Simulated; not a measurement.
Calculated ¹⁷O nuclear quadrupole resonance for Cd2SnO4

Cell: a Materials Project structure (computed, not necessarily an observed phase), atoms as given.

Space group Fd-3m:1 (No. 227); a = 9.3318 Å.

```
site  Wyckoff  site symmetry       x       y       z
  Cd      16d           .-3m  0.1250  0.3750  0.8750
  Sn       8a           -43m  0.5000  0.5000  0.0000
   O      32e            .3m  0.3758  0.6242  0.1242
```

One atom of each set is listed; the run and its k-mesh use a cell of 14 atoms with edges of 6.60, 6.60, 6.60 Å.

Computed with an electronic-structure code: DFT, r2SCAN, plane waves and PAW, scalar-relativistic, 500 eV cutoff, Γ-centred 5×5×5 k-points, Fermi–Dirac smearing 0.02 eV.

¹⁷O: I = 5/2, Q = -25.58 mb (year-2017 value). Static lattice, zero field.

Task: The simulated lines lie at 0.951, 1.90 MHz. What are |C_Q|, η and |V_zz| at O?

Result: For I = 5/2 and η = 0 the lines are 3|C_Q|/20 and twice that; η pulls their ratio below 2. Here |C_Q| = 6.34 MHz, η = 0.00 and |V_zz| = 10.25 × 10²¹ V/m². The calculation gives V_zz positive; the lines don't show the sign. The site has 1 Sn at 2.01 Å, 3 Cd at 2.34 Å.

An axis of threefold or higher order runs through O, so V_zz lies along it and η is zero.

At this cell the r2SCAN pressure is -6 GPa, so with r2SCAN the cell would shrink if it were relaxed. The entry's cell may itself be off. Without spin–orbit coupling (the program notes it for Cd and Sn) the gradients can shift by some per cent, and by up to a factor of two, as the program warns.

The run took 32 s of wall time (32 s of CPU time) and 1.2 GiB at its peak, on 1 thread of Intel Xeon Platinum 8259CL CPU @ 2.50GHz (Skylake/Cascade Lake) (x86_64; 32 cores open to the job, memory cap 2.5 GiB, no GPU), a shared host with a load of 0.4 a core.
